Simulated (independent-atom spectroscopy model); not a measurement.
**Photoelectron survey of InClO**

Material: InClO, density 4.516 g/cm³ (from a DFT-relaxed cell). Peak areas are calculated for a homogeneous solid (computed cross sections, dipole angular factors, TPP-2M paths, tabulated binding energies of the elements, no chemical shifts). The TPP-2M gap parameter is set to 0, which shortens the paths if the solid is an insulator. Listed are full shells bound by more than 14 eV, with kinetic energy above 150 eV and area above 1 % of the strongest (a doublet is listed only if both partners pass the cuts on binding and kinetic energy, and then whole if its stronger partner passes 1 %); Auger lines and the 2s levels of N, O and F are left out, and shallow levels are bands in real solids.

Input settings:

```yaml
task: "xps"
elements: ["In", "Cl", "O"]
counts: [1, 1, 1]
density: 4.516   # g/cm^3
photon_energy: 1486.7   # eV
source_analyser_angle: 60   # deg
valence_electrons: 16
tpp_gap_parameter: 0.0   # eV
```

Conditions: photon energy 1486.7 eV, 60° between source and analyser.

```tsv
binding energy (eV)	assignment	relative intensity
16.9	In 4d5/2	13.3
17.7	In 4d3/2	9.3
18.0	Cl 3s	1.9
73.5	In 4p	24.3
122.9	In 4s	7.3
200.0	Cl 2p3/2	13.5
202.0	Cl 2p1/2	6.9
270.0	Cl 2s	15.3
443.9	In 3d5/2	100.0
451.4	In 3d3/2	68.8
532.0	O 1s	21.8
665.3	In 3p3/2	58.9
703.2	In 3p1/2	27.9
827.2	In 3s	18.4
```

Question: How do the shares of the listed intensity compare with the atomic fractions?

Answer: In: 84.7 % of the intensity, 33.3 % of the atoms; Cl: 9.7 % of the intensity, 33.3 % of the atoms; O: 5.6 % of the intensity, 33.3 % of the atoms. Subshell cross sections and mean free paths differ from peak to peak.
